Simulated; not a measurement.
# Al2O3: tests of the settings

This session on Al2O3 sets out to test the k-point mesh, then sweep the k-point mesh shifted by half a step.

Program: an electronic-structure code. Level of theory: DFT r2SCAN, scalar-relativistic, plane waves, PAW. These are calculated values, not measurements.

**1. The structure to begin with**

Symmetry: R3m, No. 160, trigonal system. The conventional cell has a = 3.002 Å, b = 3.002 Å, c = 17.300 Å, α = 90.00°, β = 90.00°, γ = 120.00°. Al (site symmetry 3m) has 6 O at 1.96 to 1.98 Å as nearest neighbours. Al (site symmetry 3m) is surrounded by 5 O at 1.73 to 1.96 Å. Around O (site symmetry 3m) lie 3 Al at 1.73 Å. Around O (site symmetry 3m) lie 4 Al at 1.92 to 1.98 Å. O (site symmetry 3m) has 4 Al at 1.96 Å as nearest neighbours.

Coordinates:

```cif
data_structure
_symmetry_space_group_name_H-M 'P 1'
_symmetry_Int_Tables_number 1
_cell_length_a 6.0215
_cell_length_b 6.0215
_cell_length_c 6.0215
_cell_angle_alpha 28.866
_cell_angle_beta 28.866
_cell_angle_gamma 28.866
_cell_volume 45.00
loop_
_atom_site_label
_atom_site_type_symbol
_atom_site_fract_x
_atom_site_fract_y
_atom_site_fract_z
_atom_site_occupancy
Al1 Al 0.80706 0.80706 0.80706 1
Al2 Al 0.30674 0.30674 0.30674 1
O1 O 0.97183 0.97183 0.97183 1
O2 O 0.41788 0.41788 0.41788 1
O3 O 0.19349 0.19349 0.19349 1
```

The structure comes from the Materials Project (structure only); it is used as listed.

**2. The base input**

The input, input.yaml:

```yaml
crystal:
  lattice:
    - [1.500843248, 0.8665122532, 5.76671378]
    - [-1.500843248, 0.8665122532, 5.76671378]
    - [0.0, -1.7330245065, 5.76671378]
  atoms:
    - { symbol: Al, position: [0.80706128, 0.80706128, 0.80706128] }
    - { symbol: Al, position: [0.30673961, 0.30673961, 0.30673961] }
    - { symbol: O, position: [0.97182741, 0.97182741, 0.97182741] }
    - { symbol: O, position: [0.41787587, 0.41787587, 0.41787587] }
    - { symbol: O, position: [0.19349481, 0.19349481, 0.19349481] }
basis:
  ecutwfc: 500
kpoints:
  mp_grid: { grid: [12, 12, 12] }
hamiltonian:
  xc: r2scan
scf:
  occupations: { method: gaussian, width: 0.02 }
output:
  forces: true
  stress: true
  eigenvalues: true
  populations: true
  write_density: true
  write_potential: true
  elf: true
  volumetric_format: npy
```

Its results, from an earlier run: -558.9561 eV/atom at zero smearing, pressure 0.68 GPa, largest force 0.023 eV/Å, gap on the mesh 5.09 eV, in 8 SCF cycles and 35 s.

**3. K-point mesh: 1×1×1**

input.yaml, as its differences from that of step 2:

```diff
@@ -14,3 +14,3 @@
 kpoints:
-  mp_grid: { grid: [12, 12, 12] }
+  mp_grid: { grid: [1, 1, 1] }
 hamiltonian:
@@ -23,6 +23 @@
   eigenvalues: true
-  populations: true
-  write_density: true
-  write_potential: true
-  elf: true
-  volumetric_format: npy
```

Launch:

```console
dft run input.yaml --threads 1 --pin off --max-ram 2560MiB --backend cpu --events-out ev --progress --plain --runs-dir out
```

The program printed (excerpt; [...] marks lines left out):

```text
Warning: RAYON_NUM_THREADS=1 ignored (pool sized by the plan → 1); use --threads N
[...]
Pseudopotentials: kind: paw
Pseudopotential: Al, paw, valence charge 3, recommended cutoff 500 eV (meta_gga), Al.paw
Pseudopotential: O, paw, valence charge 6, recommended cutoff 500 eV (meta_gga), O.paw
Functional definition: r2SCAN
[...]
Crystal: 5 atoms, lattice volume = 44.998 Å³
Basis set: ecut = 500 eV, 1167 PW (Γ), FFT grids on a1−a3, a2−a3, a3, exchange–correlation on 96×96×180 points (64 copies of the dense FFT grid, shifted against one another)
Bands: 17, of which v1, the nominal top of the filled ones, is band 12 counted from 1 (11 counted from 0)
Symmetry: 6 space group operations
Space group: R3m (ITA 160), of the structure as read, at distance tolerance 3.6e-5 Å
k-points: 1
[...]
SCF iter   1: F=—  HF=-2782.036308 eV  |F-HF|=—  |Δ(HF+E_count)|=         —  Δρ=9.74e-2  dr2=3.35e0  dr2_τ=1.10e0  ethr=1.77e-3  ⟨swp⟩=7.0  Hψ=113  notcnv=0
[...]
SCF iter   8: F=-2781.568041 eV  HF=-2781.568041 eV  |F-HF|=2.51e-9  |Δ(HF+E_count)|=   6.89e-7  Δρ=1.74e-5  dr2=6.55e-8  dr2_τ=7.69e-9  ethr=4.17e-10  ⟨swp⟩=4.0  Hψ=90  notcnv=0
[...]
SCF converged after 8 iterations
Free energy (F): -2781.568041 eV
[...]
E sigma→0 (E₀):  -2781.568041 eV
Fermi energy:    10.976181 eV
[...]
--- Forces (eV/Å), atoms counted from 1 ---
  atom   1  Al    -0.00000000    -0.00000000     0.25912548
  atom   2  Al     0.00000000     0.00000000    -0.14647985
  atom   3  O      0.00000000     0.00000000    -0.24728016
  atom   4  O     -0.00000000    -0.00000000     1.86950804
  atom   5  O     -0.00000000     0.00000000    -1.73532733
[...]
--- Stress (GPa, compression-positive) ---
       53.683200       0.000000      -0.000000
        0.000000      53.683200       0.000000
       -0.000000       0.000000     -11.980078
  P = ⅓ Tr σ = 31.7954 GPa (317.954 kbar)
--- Band table (eV) ---
  k-point 0: bands = ["-12.2853", "-10.3832", "-9.1357", "3.3122", "3.8370", "4.6321", "4.6321", "6.7328", "6.7328", "7.7249", "7.7249", "8.8254", "13.1270", "16.5354", "16.8152", "21.3087"]
```

Run time: 2.9 s. Hardware: 1 thread of Intel Xeon Platinum 8488C (Sapphire Rapids), shared host; peak memory 0.39 GiB.

This run gives -556.3136 eV/atom at zero smearing, pressure 31.80 GPa, largest force 1.870 eV/Å and a gap of 4.30 eV on the mesh.

**4. K-point mesh: 3×3×3**

input.yaml, as its differences from that of step 3:

```diff
@@ -14,3 +14,3 @@
 kpoints:
-  mp_grid: { grid: [1, 1, 1] }
+  mp_grid: { grid: [3, 3, 3] }
 hamiltonian:
```

Launch:

```console
dft run input.yaml --threads 1 --pin off --max-ram 2560MiB --backend cpu --events-out ev --progress --plain --runs-dir out
```

The program printed (excerpt; [...] marks lines left out):

```text
Warning: RAYON_NUM_THREADS=1 ignored (pool sized by the plan → 1); use --threads N
[...]
Pseudopotentials: kind: paw
Pseudopotential: Al, paw, valence charge 3, recommended cutoff 500 eV (meta_gga), Al.paw
Pseudopotential: O, paw, valence charge 6, recommended cutoff 500 eV (meta_gga), O.paw
Functional definition: r2SCAN
[...]
Crystal: 5 atoms, lattice volume = 44.998 Å³
Basis set: ecut = 500 eV, 1167 PW (Γ), FFT grids on a1−a3, a2−a3, a3, exchange–correlation on 96×96×180 points (64 copies of the dense FFT grid, shifted against one another)
Bands: 17, of which v1, the nominal top of the filled ones, is band 12 counted from 1 (11 counted from 0)
Symmetry: 6 space group operations
Space group: R3m (ITA 160), of the structure as read, at distance tolerance 3.6e-5 Å
k-points: 6 of 27 (time reversal used)
[...]
SCF converged after 8 iterations
Free energy (F): -2794.719145 eV
[...]
E sigma→0 (E₀):  -2794.719145 eV
Fermi energy:    10.010004 eV
[...]
--- Forces (eV/Å), atoms counted from 1 ---
  atom   1  Al    -0.00000000     0.00000000    -0.01898340
  atom   2  Al     0.00000000     0.00000000    -0.00149603
  atom   3  O      0.00000000    -0.00000000     0.00545679
  atom   4  O     -0.00000000    -0.00000000     0.02472857
  atom   5  O      0.00000000     0.00000000    -0.01014708
[...]
--- Stress (GPa, compression-positive) ---
        1.107011       0.000000       0.000000
        0.000000       1.107011       0.000000
        0.000000       0.000000       0.118287
  P = ⅓ Tr σ = 0.7774 GPa (7.774 kbar)
--- Band table (eV; the first three rows and the last of 6) ---
  k-point 0: bands = ["-13.3611", "-11.5876", "-10.4337", "2.4007", "2.9395", "3.4808", "3.4808", "5.5243", "5.5243", "6.4512", "6.4512", "7.4720", "12.5480", "16.0733", "16.2277", "21.0582"]
[...]
```

It took 3 s on 1 thread of Intel Xeon Platinum 8488C (Sapphire Rapids), shared host; peak memory 0.4 GiB.

Result: -558.9438 eV/atom at zero smearing, pressure 0.78 GPa, largest force 0.025 eV/Å and a gap of 5.08 eV on the mesh.

**5. K-point mesh: 6×6×6**

input.yaml, as its differences from that of step 4:

```diff
@@ -14,3 +14,3 @@
 kpoints:
-  mp_grid: { grid: [3, 3, 3] }
+  mp_grid: { grid: [6, 6, 6] }
 hamiltonian:
```

Launch:

```console
dft run input.yaml --threads 1 --pin off --max-ram 2560MiB --backend cpu --events-out ev --progress --plain --runs-dir out
```

The program printed (excerpt; [...] marks lines left out):

```text
Warning: RAYON_NUM_THREADS=1 ignored (pool sized by the plan → 1); use --threads N
[...]
Pseudopotentials: kind: paw
Pseudopotential: Al, paw, valence charge 3, recommended cutoff 500 eV (meta_gga), Al.paw
Pseudopotential: O, paw, valence charge 6, recommended cutoff 500 eV (meta_gga), O.paw
Functional definition: r2SCAN
[...]
Crystal: 5 atoms, lattice volume = 44.998 Å³
Basis set: ecut = 500 eV, 1167 PW (Γ), FFT grids on a1−a3, a2−a3, a3, exchange–correlation on 96×96×180 points (64 copies of the dense FFT grid, shifted against one another)
Bands: 17, of which v1, the nominal top of the filled ones, is band 12 counted from 1 (11 counted from 0)
Symmetry: 6 space group operations
Space group: R3m (ITA 160), of the structure as read, at distance tolerance 3.6e-5 Å
k-points: 32 of 216 (time reversal used)
[...]
SCF converged after 8 iterations
Free energy (F): -2794.780235 eV
[...]
E sigma→0 (E₀):  -2794.780235 eV
Fermi energy:    9.998639 eV
[...]
--- Forces (eV/Å), atoms counted from 1 ---
  atom   1  Al    -0.00000000     0.00000000    -0.02303891
  atom   2  Al     0.00000000     0.00000000    -0.00145444
  atom   3  O      0.00000000    -0.00000000     0.00980581
  atom   4  O     -0.00000000     0.00000000    -0.00878750
  atom   5  O      0.00000000    -0.00000000     0.02303383
[...]
--- Stress (GPa, compression-positive) ---
        0.506528       0.000000       0.000000
        0.000000       0.506528      -0.000000
        0.000000      -0.000000       1.027011
  P = ⅓ Tr σ = 0.6800 GPa (6.800 kbar)
--- Band table (eV; the first three rows and the last of 32) ---
  k-point 0: bands = ["-13.3707", "-11.6028", "-10.4539", "2.3869", "2.9311", "3.4737", "3.4737", "5.5054", "5.5054", "6.4315", "6.4315", "7.4559", "12.5414", "16.0661", "16.2202", "21.0562"]
[...]
```

Wall time 4.7 s (1 thread of Intel Xeon Platinum 8488C (Sapphire Rapids), shared host); peak memory 0.46 GiB.

Read-out: -558.9560 eV/atom at zero smearing, pressure 0.68 GPa, largest force 0.023 eV/Å and a gap of 5.09 eV on the mesh.

**6. K-point mesh set to 18×18×18**

input.yaml, as its differences from that of step 5:

```diff
@@ -14,3 +14,3 @@
 kpoints:
-  mp_grid: { grid: [6, 6, 6] }
+  mp_grid: { grid: [18, 18, 18] }
 hamiltonian:
```

Launch:

```console
dft run input.yaml --threads 1 --pin off --max-ram 2560MiB --backend cpu --events-out ev --progress --plain --runs-dir out
```

The program printed (excerpt; [...] marks lines left out):

```text
Warning: RAYON_NUM_THREADS=1 ignored (pool sized by the plan → 1); use --threads N
[...]
Pseudopotentials: kind: paw
Pseudopotential: Al, paw, valence charge 3, recommended cutoff 500 eV (meta_gga), Al.paw
Pseudopotential: O, paw, valence charge 6, recommended cutoff 500 eV (meta_gga), O.paw
Functional definition: r2SCAN
[...]
Crystal: 5 atoms, lattice volume = 44.998 Å³
Basis set: ecut = 500 eV, 1167 PW (Γ), FFT grids on a1−a3, a2−a3, a3, exchange–correlation on 96×96×180 points (64 copies of the dense FFT grid, shifted against one another)
Bands: 17, of which v1, the nominal top of the filled ones, is band 12 counted from 1 (11 counted from 0)
Symmetry: 6 space group operations
Space group: R3m (ITA 160), of the structure as read, at distance tolerance 3.6e-5 Å
k-points: 580 of 5832 (time reversal used)
[...]
SCF converged after 8 iterations
Free energy (F): -2794.780383 eV
[...]
E sigma→0 (E₀):  -2794.780383 eV
Fermi energy:    9.998589 eV
[...]
--- Forces (eV/Å), atoms counted from 1 ---
  atom   1  Al    -0.00000000     0.00000000    -0.02304721
  atom   2  Al     0.00000000     0.00000000    -0.00145411
  atom   3  O      0.00000000    -0.00000000     0.00978838
  atom   4  O     -0.00000000     0.00000000    -0.00883487
  atom   5  O      0.00000000    -0.00000000     0.02310662
[...]
--- Stress (GPa, compression-positive) ---
        0.505080       0.000000       0.000000
        0.000000       0.505080      -0.000000
        0.000000      -0.000000       1.031180
  P = ⅓ Tr σ = 0.6804 GPa (6.804 kbar)
--- Band table (eV; the first three rows and the last of 580) ---
  k-point 0: bands = ["-13.3707", "-11.6029", "-10.4540", "2.3868", "2.9311", "3.4737", "3.4737", "5.5053", "5.5053", "6.4314", "6.4314", "7.4558", "12.5414", "16.0661", "16.2202", "21.0562"]
[...]
```

Wall time 69 s (1 thread of Intel Xeon Platinum 8488C (Sapphire Rapids), shared host); peak memory 0.94 GiB.

This run gives -558.9561 eV/atom at zero smearing, pressure 0.68 GPa, largest force 0.023 eV/Å and a gap of 5.09 eV on the mesh.

**7. What the k-point mesh changes**

Energies are per atom, extrapolated to zero smearing, and count from the run at 18×18×18. Pressure is positive in compression.

```csv
mesh,ΔE (meV/atom),pressure (GPa),largest change of a force component (eV/Å),gap on the mesh (eV),irreducible points,SCF cycles,CPU time
1×1×1,2642,31.80,1.878,4.302,1,8,2.9 s
3×3×3,12.2,0.78,0.034,5.076,6,8,2.9 s
6×6×6,0.03,0.68,0.000,5.085,32,8,4.6 s
12×12×12,0.00,0.68,0.000,5.086,189,8,35 s
18×18×18,0.00,0.68,0.000,5.086,580,8,68 s
```

The times were taken beside other jobs on the same host; read them as orders of magnitude.

**8. K-point mesh shifted by half a step set to 6×6×6**

input.yaml, as its differences from that of step 6:

```diff
@@ -14,3 +14,3 @@
 kpoints:
-  mp_grid: { grid: [18, 18, 18] }
+  mp_grid: { grid: [6, 6, 6], shift: [0.5, 0.5, 0.5] }
 hamiltonian:
```

Launch:

```console
dft run input.yaml --threads 1 --pin off --max-ram 2560MiB --backend cpu --events-out ev --progress --plain --runs-dir out
```

The program printed (excerpt; [...] marks lines left out):

```text
Warning: RAYON_NUM_THREADS=1 ignored (pool sized by the plan → 1); use --threads N
[...]
Pseudopotentials: kind: paw
Pseudopotential: Al, paw, valence charge 3, recommended cutoff 500 eV (meta_gga), Al.paw
Pseudopotential: O, paw, valence charge 6, recommended cutoff 500 eV (meta_gga), O.paw
Functional definition: r2SCAN
[...]
Crystal: 5 atoms, lattice volume = 44.998 Å³
Basis set: ecut = 500 eV, 1167 PW (Γ), FFT grids on a1−a3, a2−a3, a3, exchange–correlation on 96×96×180 points (64 copies of the dense FFT grid, shifted against one another)
Bands: 17, of which v1, the nominal top of the filled ones, is band 12 counted from 1 (11 counted from 0)
Symmetry: 6 space group operations
Space group: R3m (ITA 160), of the structure as read, at distance tolerance 3.6e-5 Å
k-points: 28 of 216 (time reversal used)
[...]
SCF converged after 8 iterations
Free energy (F): -2794.780227 eV
[...]
E sigma→0 (E₀):  -2794.780227 eV
Fermi energy:    9.995970 eV
[...]
--- Forces (eV/Å), atoms counted from 1 ---
  atom   1  Al    -0.00000000     0.00000000    -0.02303678
  atom   2  Al     0.00000000     0.00000000    -0.00145668
  atom   3  O      0.00000000    -0.00000000     0.00980399
  atom   4  O     -0.00000000     0.00000000    -0.00877538
  atom   5  O      0.00000000    -0.00000000     0.02302379
[...]
--- Stress (GPa, compression-positive) ---
        0.506924       0.000000       0.000000
        0.000000       0.506924      -0.000000
        0.000000      -0.000000       1.027236
  P = ⅓ Tr σ = 0.6804 GPa (6.804 kbar)
--- Band table (eV; the first three rows and the last of 28) ---
  k-point 0: bands = ["-13.3585", "-11.6491", "-10.4160", "2.2036", "3.1552", "3.4727", "3.4727", "5.5101", "5.5101", "6.4277", "6.4277", "7.3784", "12.6136", "15.9981", "16.2198", "21.0533"]
[...]
```

It took 5.2 s on 1 thread of Intel Xeon Platinum 8488C (Sapphire Rapids), shared host; peak memory 0.45 GiB.

Read-out: -558.9560 eV/atom at zero smearing, pressure 0.68 GPa, largest force 0.023 eV/Å and a gap of 5.24 eV on the mesh.

**9. Outcome**

```
                                               quantity                                      value
k-point mesh: within 10 and 1 meV/atom of 18×18×18 from                               6×6×6; 6×6×6
             k-point mesh shifted by half a step: 6×6×6  pressure 0.7 GPa, gap on the mesh 5.24 eV
```

What this shows: For the k-point mesh, the energy stays within 1 meV/atom of the reference from 6×6×6 on, at about 0.069 of the reference's time. The reference is only the best run made, not a proven limit. A mesh shows the true gap only if it holds both band edges, so the gap need not fall steadily as the mesh grows. The energy moves one way along this series. Forces stay within 0.01 eV/Å of the reference from 6×6×6 on.
